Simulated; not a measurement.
## Structure relaxation of Hf2InPd2

Computed with DFT PBE, scalar-relativistic, plane waves, PAW. Cutoff 420 eV, Γ-centred k mesh, Gaussian smearing, no spin polarisation in the final step.

The start is a database structure of Hf2InPd2, space group P4/mbm (No. 127).

```xyz
10
Lattice="7.5018 0.0000 0.0000 0.0000 7.5018 0.0000 0.0000 0.0000 3.3510" Properties=species:S:1:pos:R:3 pbc="T T T"
Hf    1.2458    2.5050    0.0000
Hf    6.2559    4.9967    0.0000
Hf    4.9967    1.2458    0.0000
Hf    2.5050    6.2559    0.0000
In    0.0000    0.0000    1.6755
In    3.7509    3.7509    1.6755
Pd    2.7780    0.9729    1.6755
Pd    4.7238    6.5289    1.6755
Pd    6.5289    2.7780    1.6755
Pd    0.9729    4.7238    1.6755
```

Steps on the 6×6×12 mesh (10 atoms). 4 of 6 steps are shown, and the free energy counts from the last. Trial steps that were taken back and renewals of the plane-wave basis can be among the rows.

| step | ΔF (meV/atom) | V (Å³/atom) | P (GPa) | largest force component (eV/Å) |
| --- | --- | --- | --- | --- |
| 1 | 6.1 | 18.86 | 3.85 | 0.060 |
| 2 | 23.2 | 20.39 | -6.30 | 0.134 |
| 3 | 0.3 | 19.42 | -0.36 | 0.029 |
| 6 | 0.0 | 19.36 | 0.00 | 0.004 |

A final relaxation ran on a 6×6×12 mesh. The relaxed crystal, P4/mbm (No. 127):

Space group P4/mbm (No. 127). a = 7.551 Å, b = 7.551 Å, c = 3.396 Å, α = 90.00°, β = 90.00°, γ = 90.00°
| atom | site | symmetry | x | y | z |
| --- | --- | --- | --- | --- | --- |
| Hf | 4g | m.2m | 0.1663 | 0.3337 | 0.0000 |
| In | 2b | 4/m.. | 0.0000 | 0.0000 | 0.5000 |
| Pd | 4h | m.2m | 0.3703 | 0.1297 | 0.5000 |

For Hf2InPd2, the volume per atom is 19.36 Å³, the density is 11.74 g/cm³ and the energy over the elements is -0.62 eV/atom. The gap on the 6×6×12 mesh is 0 eV (a metal).

Energies over the elements count from the elements' standard structures at the same level, with no empirical corrections.

The final run used a 6×6×12 mesh on its 10-atom cell and 0.10 eV smearing. For metals, differences of a few meV/atom aren't resolved. Spin–orbit coupling is left out.

Symmetry constrained the relaxation, so the result can be a saddle point.

Cost: 2 runs of about 16 core-minutes in all, on Arm Neoverse V1 (shared hosts).